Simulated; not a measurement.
A plane-wave DFT run (scalar-relativistic PAW potentials unless the input names others): input and command.

```yaml
crystal:
  lattice:
    - [-3.9979144343, 3.9979144343, 3.4856329157]
    - [3.9979144343, -3.9979144343, 3.4856329157]
    - [3.9979144343, 3.9979144343, -3.4856329157]
  atoms:
    - { symbol: TLx, position: [0.75, 0.25, 0.5] }
    - { symbol: Tl, position: [0.25, 0.75, 0.5] }
    - { symbol: Tl, position: [0.25, 0.25, 0.0] }
    - { symbol: Tl, position: [0.75, 0.75, 0.0] }
    - { symbol: S, position: [0.6703012338, 0.1703012338, 0.8406024676] }
    - { symbol: S, position: [0.1703012338, 0.3296987662, 0.5] }
    - { symbol: S, position: [0.3296987662, 0.8296987662, 0.1593975324] }
    - { symbol: S, position: [0.8296987662, 0.6703012338, 0.5] }
basis:
  ecutwfc: 420
kpoints:
  mp_grid: { grid: [6, 6, 6] }
hamiltonian:
  xc: pbe
scf:
  occupations: { method: gaussian, width: 0.02 }
  max_iter: 100
output:
  forces: true
  eigenvalues: true
  stress: true
```

```bash
dft run input.yaml --threads 4 --pin off --max-ram 9216MiB --backend cpu --events-out ev --progress --plain --runs-dir out
```

What will the program do with this input?

The program refuses it, because of an unknown element (crystal.atoms[0].symbol: "Tl" → "TLx"). With the sound run's settings it is accepted.

Abridged log:
```
Error: YAML parse error: error: line 7 column 17: `TLx` is not an element symbol (H … Og, case-exact)
 --> <input>:7:17
  |
5 |     - [3.9979144343, 3.9979144343, -3.4856329157]
6 |   atoms:
7 |     - { symbol: TLx, position: [0.75, 0.25, 0.5] }
  |                 ^ `TLx` is not an element symbol (H … Og, case-exact)
8 |     - { symbol: Tl, position: [0.25, 0.75, 0.5] }
9 |     - { symbol: Tl, position: [0.25, 0.25, 0.0] }
  |
```